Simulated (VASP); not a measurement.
**HfH2: single point with PBE**

Crystal: HfH2.

```xyz
3
Lattice="-1.7390 1.7390 2.1805 1.7390 -1.7390 2.1805 1.7390 1.7390 -2.1805" Properties=species:S:1:pos:R:3 pbc="T T T"
Hf    0.0000    0.0000    0.0000
H     0.0000    1.7390    1.0902
H     1.7390    0.0000    1.0902
```

| Property | Result |
| --- | --- |
| Program | VASP 6.6.1 |
| Task | single point |
| Functional | PBE |
| Potentials or basis | VASP PAW PBE potentials, release 64 (Hf_pv, H) |
| Cutoff | 520 eV |
| k mesh | 6 × 6 × 6 |
| Occupations | gaussian, width 0.1 eV |
| Spin | no spin polarisation |
| Dipole correction | no |
| Further INCAR settings | ALGO = Normal; EDIFF = 1e-06; NBANDS = 13 |

```
Pressure               : -1.2 GPa
Band gap on the k mesh : none (metal or under the smearing width)
```

Stress tensor (GPa, compression positive):
```
-0.60  0.00  0.00
 0.00 -0.60  0.00
 0.00  0.00 -2.37
```

Levels at points of the mesh, in eV from the Fermi level:
```csv
k point,band 3,band 4,band 5,band 6,band 7,band 8,band 9,band 10
"(0.00, 0.00, 0.00)",-31.03,-11.35,-1.50,-0.52,-0.52,0.30,1.80,3.13
"(0.50, 0.00, 0.00)",-31.07,-8.48,-5.35,-0.86,0.52,3.73,4.43,4.74
"(0.50, 0.50, 0.00)",-31.17,-6.73,-5.90,-4.17,3.89,4.09,5.19,6.34
"(0.50, 0.50, 0.50)",-31.33,-7.78,-4.52,-3.84,4.49,4.61,4.61,5.51
```

Wall time 4.9 s on 1 thread of Intel(R) Xeon(R) Platinum 8488C (Sapphire Rapids), with other jobs on the host, peak memory 0.14 GiB.

Caveat: the k mesh is coarse (spacing up to 0.43 Å⁻¹), so the values aren't converged. Spin-orbit coupling is left out, which matters for the levels of Hf.
